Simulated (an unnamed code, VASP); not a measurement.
**GaP: VASP beside the unnamed code**

```
CELL_PARAMETERS angstrom
3.84161 0.00000 0.00000
-1.92080 3.32693 0.00000
0.00000 0.00000 6.33714
ATOMIC_POSITIONS crystal
Ga 0.66667 0.33333 0.50013
Ga 0.33333 0.66667 0.00013
P 0.66667 0.33333 0.87387
P 0.33333 0.66667 0.37387
```

Measurements of this composition are mostly on another form, of space group No. 216.

Alike in both runs: task single point; functional r2SCAN; k mesh 9 × 9 × 4; occupations gaussian, width 0.02 eV; no spin polarisation.

```csv
,VASP,unnamed code
version,VASP 6.6.1,unnamed code
potentials or method,"VASP PAW PBE potentials, release 64 (Ga_d, P)","scalar-relativistic, plane waves, PAW"
plane-wave cutoff (eV),520,500
valence electrons in the cell,36,36
```

```csv
,VASP,unnamed code,unnamed code less VASP
gap on the k mesh at the Fermi level (eV),1.74,1.74,+0.003
least direct gap on the mesh (eV),1.74,1.74,+0.003
pressure (GPa),0.0,0.0,+0.04
```

With one functional, cell and mesh, what is left measures potentials, basis and numerics.

Caveats: the PAW data sets were made with another functional, which shifts forces and pressure a little (VASP); an odd mesh through Γ misses points on the zone boundary, where band edges often lie. r2SCAN opens gaps a little over a GGA but as a rule still falls short of measured ones.

How long it took:

|  | VASP | unnamed code |
| --- | --- | --- |
| wall time | not given | 60 s |
| run on | 1 core | 2 threads |
| processor | Intel Xeon Platinum 8375C (Ice Lake) | Arm Neoverse V1 |
| launch command | `mpirun -np 1 vasp_std > vasp.out` | `dft run input.yaml --threads 2 --pin off --max-ram 5120MiB --backend cpu --events-out ev --progress --plain --runs-dir out` |

Each run was timed once on a host shared with other jobs, which can slow it. A time includes anything else that the run computed. The unnamed code was a development build.
